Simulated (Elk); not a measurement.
# InAs (F-43m) in Elk: notebook

The runs below take InAs through equation of state, with LDA.

Everything below comes from runs of Elk 11.2.3 (patched build). Logs are shortened: lines on timing, memory, paths and dates and some standing lists are left out, and cuts for length are marked.

## Step 1: Starting point

It takes space group F-43m (No. 216, cubic). The conventional cell has a = 6.036 Å, b = 6.036 Å, c = 6.036 Å, α = 90.00°, β = 90.00°, γ = 90.00°. Around In (site symmetry -43m) lie 4 As at 2.61 Å. Around As (site symmetry -43m) lie 4 In at 2.61 Å.

## Step 2: Equation of state, LDA, 25.84 Å³/atom (volume scaled by 0.94)

Input file elk.in:

```
tasks
  0

xctype
  3

rgkmax
  10.0

gmaxvr
  20.0

lmaxapw
  10

lmaxo
  8

nrmtscf
  1.5

nxlo
  2

lorbcnd
  .true.

nempty
  8

epspot
  1e-06

epsengy
  1e-05

maxscl
  120

stype
  3

swidth
  0.001837466

tforce
  .true.

sppath
  './'

avec
  0.00000000000 5.58676907317 5.58676907317
  5.58676907317 0.00000000000 5.58676907317
  5.58676907317 5.58676907317 0.00000000000

atoms
  2
  'In.in'
  1
  0.0000000000 0.0000000000 0.0000000000   0.000 0.000 0.000
  'As.in'
  1
  0.7500000000 0.7500000000 0.7500000000   0.000 0.000 0.000

ngridk
  8 8 8
```

Input file In.in:

```
 'In'                                       : spsymb
 'indium'                                   : spname
  -49.0000                                  : spzn
   209300.4102                              : spmass
  0.285714E-06    2.4000    54.7600    600    : rminsp, rmt, rmaxsp, nrmt
  16                                        : nstsp
   1   0   1   2.00000  T                   : nsp, lsp, ksp, occsp, spcore
   2   0   1   2.00000  T
   2   1   1   2.00000  T
   2   1   2   4.00000  T
   3   0   1   2.00000  T
   3   1   1   2.00000  T
   3   1   2   4.00000  T
   3   2   2   4.00000  T
   3   2   3   6.00000  T
   4   0   1   2.00000  T
   4   1   1   2.00000  F
   4   1   2   4.00000  F
   4   2   2   4.00000  F
   4   2   3   6.00000  F
   5   0   1   2.00000  F
   5   1   1   1.00000  F
   1                                        : apword
    0.1500   0  F                           : apwe0, apwdm, apwve
   0                                        : nlx
   5                                        : nlorb
   0   2                                    : lorbl, lorbord
    0.1500   0  F                           : lorbe0, lorbdm, lorbve
    0.1500   1  F
   1   2                                    : lorbl, lorbord
    0.1500   0  F                           : lorbe0, lorbdm, lorbve
    0.1500   1  F
   2   2                                    : lorbl, lorbord
    0.1500   0  F                           : lorbe0, lorbdm, lorbve
    0.1500   1  F
   1   2                                    : lorbl, lorbord
    0.1500   0  F                           : lorbe0, lorbdm, lorbve
   -2.7840   0  T
   2   2                                    : lorbl, lorbord
    0.1500   0  F                           : lorbe0, lorbdm, lorbve
   -0.6687   0  T
```

Input file As.in:

```
 'As'                                       : spsymb
 'arsenic'                                  : spname
  -33.0000                                  : spzn
   136573.7220                              : spmass
  0.348155E-06    2.2200    44.7786    500    : rminsp, rmt, rmaxsp, nrmt
  12                                        : nstsp
   1   0   1   2.00000  T                   : nsp, lsp, ksp, occsp, spcore
   2   0   1   2.00000  T
   2   1   1   2.00000  T
   2   1   2   4.00000  T
   3   0   1   2.00000  T
   3   1   1   2.00000  T
   3   1   2   4.00000  T
   3   2   2   4.00000  F
   3   2   3   6.00000  F
   4   0   1   2.00000  F
   4   1   1   1.00000  F
   4   1   2   2.00000  F
   1                                        : apword
    0.1500   0  F                           : apwe0, apwdm, apwve
   0                                        : nlx
   5                                        : nlorb
   0   2                                    : lorbl, lorbord
    0.1500   0  F                           : lorbe0, lorbdm, lorbve
    0.1500   1  F
   1   2                                    : lorbl, lorbord
    0.1500   0  F                           : lorbe0, lorbdm, lorbve
    0.1500   1  F
   2   2                                    : lorbl, lorbord
    0.1500   0  F                           : lorbe0, lorbdm, lorbve
    0.1500   1  F
   2   2                                    : lorbl, lorbord
    0.1500   0  F                           : lorbe0, lorbdm, lorbve
   -1.4917   0  T
   0   2                                    : lorbl, lorbord
    0.1500   0  F                           : lorbe0, lorbdm, lorbve
   -0.5401   0  T
```

Potentials or basis: APW+lo converged.

On the command line:

```console
OMP_NUM_THREADS=2 elk
```

INFO.OUT:

```text
┌─────────────────────────┐
│ Elk code version 11.2.3 │
└─────────────────────────┘

All units are atomic (Hartree, Bohr, etc.)

┌─────────────────────────────────────────────────┐
│ Ground-state run starting from atomic densities │
└─────────────────────────────────────────────────┘

Lattice vectors :
   0.000000000       5.586769073       5.586769073
   5.586769073       0.000000000       5.586769073
   5.586769073       5.586769073       0.000000000

Reciprocal lattice vectors :
 -0.5623272794      0.5623272794      0.5623272794
  0.5623272794     -0.5623272794      0.5623272794
  0.5623272794      0.5623272794     -0.5623272794

Unit cell volume      :    348.7483461
Brillouin zone volume :   0.7112584653

Muffin-tin inner radius fraction :   0.1000000000E-01

Nuclei treated as point charges

Species : 1 (In)
 parameters loaded from : In.in
 name : indium
 nuclear charge    :   -49.00000000
 electronic charge :    49.00000000
 atomic mass :    209300.4102
 muffin-tin radius :    2.400000000
 number of radial points in muffin-tin :    897
 inner part over the whole radius :   0.9887719574E-02
 number on inner part of muffin-tin    :    644
 approximate nuclear radius :   0.8768807633E-04
 number of mesh points to nuclear radius :    337
 atomic positions (lattice), magnetic fields (Cartesian) :
  1 :   0.00000000  0.00000000  0.00000000    0.00000000  0.00000000  0.00000000

Species : 2 (As)
 parameters loaded from : As.in
 name : arsenic
 nuclear charge    :   -33.00000000
 electronic charge :    33.00000000
 atomic mass :    136573.7220
 muffin-tin radius :    2.220000000
 number of radial points in muffin-tin :    749
 inner part over the whole radius :   0.9851980381E-02
 number on inner part of muffin-tin    :    534
 approximate nuclear radius :   0.7712558785E-04
 number of mesh points to nuclear radius :    271
 atomic positions (lattice), magnetic fields (Cartesian) :
  1 :   0.75000000  0.75000000  0.75000000    0.00000000  0.00000000  0.00000000

Total number of atoms per unit cell :    2
Total muffin-tin volume :    103.7355905
 ratio of muffin-tin to unit cell volume :   0.2974511324

Spin treatment :
 spin-unpolarised

Number of Bravais lattice symmetries :   48
Number of crystal symmetries         :   24
Crystal has no inversion symmetry
Complex Hermitian eigensolver will be used

k-point grid :      8     8     8
k-point offset :    0.000000000       0.000000000       0.000000000
k-point set is reduced with full crystal symmetry group
Total number of k-points :       43

Muffin-tin radius times maximum |G+k| :    10.00000000
 using average radius
Maximum |G+k| for APW functions       :    4.329004329
Maximum (1/2)|G+k|²                   :    9.370139240
Maximum |G| for potential and density :    20.00000000
Constant for pseudocharge density :   12
 order of it for each species :   19  19
 order of it for pair densities of each species (exact exchange by exxq0 0: 21) :   19  18
Radial integration step length :    1

G-vector grid sizes :     54    54    54
Number of G-vectors :    47183

Maximum angular momentum used for
 APW functions            :   10
 outer part of muffin-tin :    8
 inner part of muffin-tin :    2

Total nuclear charge    :   -82.00000000
Total core charge       :    48.00000000
Total valence charge    :    34.00000000
Total excess charge     :    0.000000000
Total electronic charge :    82.00000000

Effective Wigner radius, rₛ :    1.005086019

Number of empty states         :     16
Total number of valence states :     34
Total number of core states    :     48

Conduction state local-orbitals added automatically
Third-order local-orbitals added for an l without core states : F
Total number of local-orbitals :    226

Exchange-correlation functional :      3     0     0
 Perdew-Wang/Ceperley-Alder, Phys. Rev. B 45, 13244 (1992)
 gradient requirement :    0
 local density approximation (LDA)

Smearing type :    3
[... 16 lines left out ...]

Energies :
 Fermi                       :     0.80584491762695E-01
 sum of occupied eigenvalues :     -4850.2374692990
 electron kinetic            :      8479.9447799706
 core electron kinetic       :      8087.0695711570
 Coulomb                     :     -16380.952783703
 Coulomb potential           :     -13012.413435465
 nuclear-nuclear             :     -832.08332589885
 electron-nuclear            :     -18100.768730474
 Madelung                    :     -9874.7460659703
 xc potential                :     -317.76881380438
 exchange                    :     -227.93276341642
 correlation                 :     -7.6631480584703
 electron entropic           :    -0.41089258167455E-05
 total energy                :     -8136.6039193162

Density of states at Fermi energy :   0.2519808243
 (states/Hartree/unit cell)

Estimated indirect band gap :   0.1235995540E-01
 from k-point 1 to k-point 1
Estimated direct band gap   :   0.1235995540E-01
 at k-point 1

Charges :
 core                        :    48.00000000
 valence                     :    34.00000000
 interstitial                :    3.784434511
 muffin-tins (core leakage)
  species : 1 (In)
   atom 1                    :    46.90632050     (  0.4264694066E-03)
  species : 2 (As)
   atom 1                    :    31.30924499     (  0.4461684110E-03)
 total in muffin-tins        :    78.21556549
 total calculated charge     :    81.99920911
 total charge                :    82.00000000
 error                       :   0.7908893097E-03

┌─────────────────┐
│ Loop number : 2 │
└─────────────────┘

Energies :
 Fermi                       :     0.81704977589277E-01
 sum of occupied eigenvalues :     -4850.1854546274
 electron kinetic            :      8479.6706463789
 core electron kinetic       :      8086.9057366273
 Coulomb                     :     -16380.985470451
 Coulomb potential           :     -13012.407250952
 nuclear-nuclear             :     -832.08332589885
 electron-nuclear            :     -18100.841494799
 Madelung                    :     -9874.7818449752
 xc potential                :     -317.44885005454
 exchange                    :     -227.93381644543
 correlation                 :     -7.6631502259671
 electron entropic           :    -0.43571009495890E-05
 total energy                :     -8136.9117951007

Density of states at Fermi energy :   0.2709682490
 (states/Hartree/unit cell)

Estimated indirect band gap :   0.1206724498E-01
 from k-point 1 to k-point 1
Estimated direct band gap   :   0.1206724498E-01
 at k-point 1

Charges :
 core                        :    48.00000000
 valence                     :    34.00000000
 interstitial                :    3.785813181
 muffin-tins (core leakage)
  species : 1 (In)
   atom 1                    :    46.90910747     (  0.4261108252E-03)
  species : 2 (As)
   atom 1                    :    31.30507935     (  0.4462552268E-03)
 total in muffin-tins        :    78.21418682
 total calculated charge     :    81.99920921
 total charge                :    82.00000000
 error                       :   0.7907913637E-03

RMS change in Kohn-Sham potential (target) :   0.9392303509E-01 (  0.1000000000E-05)
Absolute change in total energy (target)   :   0.3078757845     (  0.1000000000E-04)

[... 13 loops left out; their totals and residuals stand in TOTENERGY.OUT and RMSDVS.OUT ...]

┌──────────────────┐
│ Loop number : 16 │
└──────────────────┘

Energies :
 Fermi                       :     0.19457626592356
 sum of occupied eigenvalues :     -4842.9503150180
 electron kinetic            :      8481.8299707273
 core electron kinetic       :      8087.5421754469
 Coulomb                     :     -16382.367273962
 Coulomb potential           :     -13012.420053337
 nuclear-nuclear             :     -832.08332589885
 electron-nuclear            :     -18103.723136497
 Madelung                    :     -9876.1572472929
 xc potential                :     -312.36023240791
 exchange                    :     -227.97898398258
 correlation                 :     -7.6629152920203
 electron entropic           :    -0.18953481145627E-04
 total energy                :     -8136.1792214624

Density of states at Fermi energy :    1.608591941
 (states/Hartree/unit cell)

Estimated indirect band gap :   0.3429781416E-01
 from k-point 1 to k-point 5
Estimated direct band gap   :   0.5083838378E-01
 at k-point 2

Charges :
 core                        :    48.00000000
 valence                     :    34.00000000
 interstitial                :    3.868088402
 muffin-tins (core leakage)
  species : 1 (In)
   atom 1                    :    47.03264205     (  0.4092613471E-03)
  species : 2 (As)
   atom 1                    :    31.09926955     (  0.4400105146E-03)
 total in muffin-tins        :    78.13191160
 total calculated charge     :    81.99922025
 total charge                :    82.00000000
 error                       :   0.7797504242E-03

RMS change in Kohn-Sham potential (target) :   0.3866933231E-08 (  0.1000000000E-05)
Absolute change in total energy (target)   :   0.3008540261E-05 (  0.1000000000E-04)

Convergence targets achieved

┌──────────────────┐
│ Loop number : 17 │
└──────────────────┘

Energies :
 Fermi                       :     0.19457626699964
 sum of occupied eigenvalues :     -4842.9503150076
 electron kinetic            :      8481.8299707450
 core electron kinetic       :      8087.5421754740
 Coulomb                     :     -16382.367273966
 Coulomb potential           :     -13012.420053377
 nuclear-nuclear             :     -832.08332589885
 electron-nuclear            :     -18103.723136488
 Madelung                    :     -9876.1572472771
 xc potential                :     -312.36023237537
 exchange                    :     -227.97898398275
 correlation                 :     -7.6629152920061
 electron entropic           :    -0.18953481118633E-04
 total energy                :     -8136.1792214489

Density of states at Fermi energy :    1.608591941
 (states/Hartree/unit cell)

Estimated indirect band gap :   0.3429781396E-01
 from k-point 1 to k-point 5
Estimated direct band gap   :   0.5083838376E-01
 at k-point 8

Charges :
 core                        :    48.00000000
 valence                     :    34.00000000
 interstitial                :    3.868088406
 muffin-tins (core leakage)
  species : 1 (In)
   atom 1                    :    47.03264205     (  0.4092613459E-03)
  species : 2 (As)
   atom 1                    :    31.09926955     (  0.4400105104E-03)
 total in muffin-tins        :    78.13191159
 total calculated charge     :    81.99922025
 total charge                :    82.00000000
 error                       :   0.7797504200E-03

┌──────────────────────────────┐
│ Self-consistent loop stopped │
└──────────────────────────────┘

Warning : core states of species 1 leak from the muffin-tin :   0.4092613459E-03

Warning : core states of species 2 leak from the muffin-tin :   0.4400105104E-03

Wrote STATE.OUT

Forces :
 species :    1 (In)
  atom :    1
   Hellmann-Feynman          :     0.00000000    0.00000000    0.00000000
   IBS                       :    -0.00000000   -0.00000000   -0.00000000
   total force               :     0.00000000   -0.00000000   -0.00000000
   total magnitude           :     0.00000000
 species :    2 (As)
  atom :    1
   Hellmann-Feynman          :    -0.00000000    0.00000000    0.00000000
   IBS                       :     0.00000000   -0.00000000   -0.00000000
   total force               :    -0.00000000    0.00000000    0.00000000
   total magnitude           :     0.00000000
```

Run time: 2.6 min. Hardware: 2 threads of Arm Neoverse V2, shared host; peak memory 0.24 GiB.

Results:

- Free energy: -221396.7154 eV
- Band gap on the k mesh: none (metal or under the smearing width)
- Density of states at the Fermi level: 0.06 states/eV per cell

Caveat: some core charge leaks from the spheres.

(Continued in part 2 of 2.)
